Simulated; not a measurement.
Crystal: Mg3Fe.

```
Fe Mg
1.0
     2.93339    0.00000    0.00000
     0.00000    4.66957    0.00000
     0.00000    0.00000    5.14882
Fe Mg
1 3
Direct
  0.00000 0.00000 0.15881
  0.00000 0.50000 0.85784
  0.50000 0.50000 0.32017
  0.50000 0.00000 0.66317
```

The cell comes from a database or a generator and needn't be the stable form of this composition.

Below is the output of the program for this cell. Logs are shortened: lines on timing, memory, paths and dates and some standing lists are left out, and cuts for length are marked.

```text
Warning: RAYON_NUM_THREADS=2 ignored (pool sized by the plan → 2); use --threads N
Engine: dft, aarch64-unknown-linux-gnu
Pseudopotentials: kind: paw
Pseudopotential: Fe, paw, valence charge 16, recommended cutoff 420 eV (normal), Fe.paw
Pseudopotential: Mg, paw, valence charge 10, recommended cutoff 420 eV (normal), Mg.paw
Functional definition: PBE
  parameter kappa = 0.804
  parameter beta = 0.06672455060314922
  exchange = pbe_x(kappa = kappa, mu = beta*pi^2/3)
  correlation = pbe_c(beta = beta)
Crystal: 4 atoms, lattice volume = 70.527 Å³
Basis set: ecut = 420 eV, 1371 PW (Γ), exchange–correlation on 40×64×72 points (8 copies of the dense FFT grid, shifted against one another)
Bands: 30, of which v1, the nominal top of the filled ones, is band 23 counted from 1 (22 counted from 0)
Symmetry: 4 space group operations
Space group: Pmm2 (ITA 25), of the structure as read, at distance tolerance 4.1e-5 Å
Magnetic group: BNS 25.57 (UNI 155), of the structure as read, at distance tolerance 4.1e-5 Å
k-points: 60 of 270 (time reversal used)
Non-local potential: Fe, projectors of the file, l = 0: 3, l = 1: 2, l = 2: 3, l = 3: 1
Non-local potential: Mg, projectors of the file, l = 0: 3, l = 1: 2, l = 2: 1
PAW form: soft (Blöchl's): semilocal exchange-correlation on the pseudo side does not see the compensation charge
PAW one-centre angular grid: Fe, 590 points (default); XC on 64 Gauss nodes
PAW one-centre angular grid: Mg, 110 points (default); XC on 64 Gauss nodes
Initial density: superposition of atomic densities (chi_scale 0.1, normalization cell, long waves kept (reshape's long-wave potential 0.01 eV rms))
Starting moments: Σ|m| = 3 μB on 1 of 4 sites
Initial wavefunctions: pseudopotential atomic-orbital guess
Functional: x = pbe(κ = 0.804, μ = 0.2195149727645171), c = pbe(β = 0.06672455060314922)
SCF iter   1: F=—  HF=-10250.940412 eV  |F-HF|=—  |Δ(HF+E_count)|=         —  Δρ=3.10e-2 (↑2.59e-2 ↓3.10e-2)  dr2=1.93e0  dr2_m=2.58e-2  M=2.736 μB ∫|m|=3.170 μB  β_m=0.30  ethr=3.10e-3  ⟨swp⟩=6.0  Hψ=14273  notcnv=0
Mixer restart at iter 1: flushing history
[... 20 lines left out ...]
Absolute magnetization: 2.9016 μB (∫|ρ↑−ρ↓|, with the PAW one-centre terms)
Spin contamination: 0.2170 ħ² per cell (⟨S²⟩ above its minimum at these occupations)
Per-site moments (μB) at R_I (Å): [(2.4935669248072263, 1.1559303533758811), (0.003283568242170246, 1.153366128278621), (-0.03677255438329107, 1.153366128278621), (-0.05332690875497835, 1.2075838988506227)]
Free energy (F): -10250.866257 eV
Harris-Foulkes:  -10250.866257 eV  (|F-HF|=7.64e-11)
Internal energy: -10250.863084 eV  (E = F + TS)
E sigma→0 (E₀):  -10250.864670 eV
Entropy (-TS):   -0.003173 eV (-0.793 meV/atom)
Fermi energy:    8.499366 eV
--- Per-component energies (eV) ---
  E_band       = -1339.064001
  E_kinetic    = 574.702122
  E_local      = -7411.926782  (includes V_loc(G=0)·N_el)
  E_nonlocal   = 510.472237
  E_hartree    = 2816.878039
  E_xc         = -203.149774
  E_vxc        = -261.691418  (∫ρ·V_xc dr)
  E_paw        = -2244.842641  (= ΣΔE_a)
  E_vpaw       = -384.376385  (= ΣTr[D̂ρ^β])
  E_aug_tail   = 0.000851  (compensation charges beyond the density's cutoff)
  E_ewald      = -4292.997136
  E_smearing   = -0.003173  (= −TS)
  E_closure    = 0.000000  (closes the sum)
  Σ components = -10250.866257   (vs F -10250.866257, Δ=0.00e0)
--- Forces (eV/Å), atoms counted from 1 ---
  atom   1  Fe     0.00000000     0.00000000     0.07252178
  atom   2  Mg     0.00000000     0.00000000    -0.16253920
  atom   3  Mg     0.00000000     0.00000000     0.14899789
  atom   4  Mg     0.00000000     0.00000000    -0.05898187
  max |Σ_I F_I| component: 1.40e-6 eV/Å
--- Stress (GPa, compression-positive) ---
        1.966189       0.000000       0.000000
        0.000000       4.345956       0.000000
        0.000000       0.000000       3.037088
  P = ⅓ Tr σ = 3.1164 GPa (31.164 kbar)
--- Band table (eV; the first three rows and the last of 120) ---
  k-point 0 ↑: bands = ["-79.4803", "-66.9287", "-66.7747", "-66.7059", "-45.5835", "-45.5043", "-45.4988", "-33.6944", "-33.6824", "-33.6645", "-33.5560", "-33.5169", "-33.4930", "-33.4773", "-33.4434", "-33.4180", "1.0355", "5.4037", "6.0263", "6.1565", "6.7269", "6.8315", "6.8614", "7.4208", "7.5232", "9.6132", "12.4031", "13.5918", "13.9394", "14.5746"]
  k-point 1 ↑: bands = ["-79.4803", "-66.9286", "-66.7747", "-66.7059", "-45.5835", "-45.5043", "-45.4988", "-33.6931", "-33.6823", "-33.6644", "-33.5561", "-33.5169", "-33.4938", "-33.4779", "-33.4434", "-33.4179", "1.2669", "4.4847", "6.0070", "6.0613", "6.4250", "6.8306", "6.8617", "7.7364", "8.8298", "9.9825", "11.1838", "12.4318", "15.5229", "16.0547"]
  k-point 2 ↑: bands = ["-79.4803", "-66.9286", "-66.7747", "-66.7059", "-45.5835", "-45.5043", "-45.4988", "-33.6908", "-33.6822", "-33.6643", "-33.5563", "-33.5169", "-33.4953", "-33.4788", "-33.4435", "-33.4179", "1.9486", "3.0724", "5.9466", "6.0614", "6.4342", "6.8292", "6.8622", "8.4829", "9.4099", "9.8002", "10.9072", "12.5901", "15.4101", "17.9435"]
  k-point 59 ↓: bands = ["-76.7097", "-66.9236", "-66.7851", "-66.7138", "-42.8482", "-42.8441", "-42.8003", "-33.7231", "-33.6816", "-33.6627", "-33.5678", "-33.5659", "-33.5040", "-33.4943", "-33.4913", "-33.4346", "6.3906", "6.7636", "7.2838", "7.5514", "8.0982", "8.2236", "8.5252", "8.6406", "8.7431", "10.4540", "11.1557", "11.4132", "11.6760", "16.5719"]
```

Question: Write the input and the command behind it.

Answer: Single point with PBE, collinear spin, ferromagnetic start. The files as run (others can give the same):

input.yaml
```yaml
crystal:
  lattice:
    - [2.933391, 0.0, 0.0]
    - [0.0, 4.669568, 0.0]
    - [0.0, 0.0, 5.148822]
  atoms:
    - { symbol: Fe, position: [0.0, 0.0, 0.158813], spin: 3.0 }
    - { symbol: Mg, position: [0.0, 0.5, 0.857841] }
    - { symbol: Mg, position: [0.5, 0.5, 0.320174] }
    - { symbol: Mg, position: [0.5, 0.0, 0.663173] }
hamiltonian:
  xc: pbe
  pseudopotentials: { kind: paw }
magnetization:
  spin_polarized: true
kpoints:
  mp_grid: { grid: [9, 6, 5] }
scf:
  occupations: { method: gaussian, width: 0.05 }
output:
  forces: true
  stress: true
  eigenvalues: true
```

Potentials or basis: built-in PAW.
Command:
```sh
$ dft run input.yaml --threads 2 --pin off --max-ram 5632MiB --backend cpu --events-out ev --progress --plain --runs-dir out
```

Run time: a run of the PBE single point behind this (4 atoms in its input) took 17 s of wall time on 2 threads of Arm Neoverse V2, with a peak memory of 0.49 GiB. The host was shared, and the program was a development build.
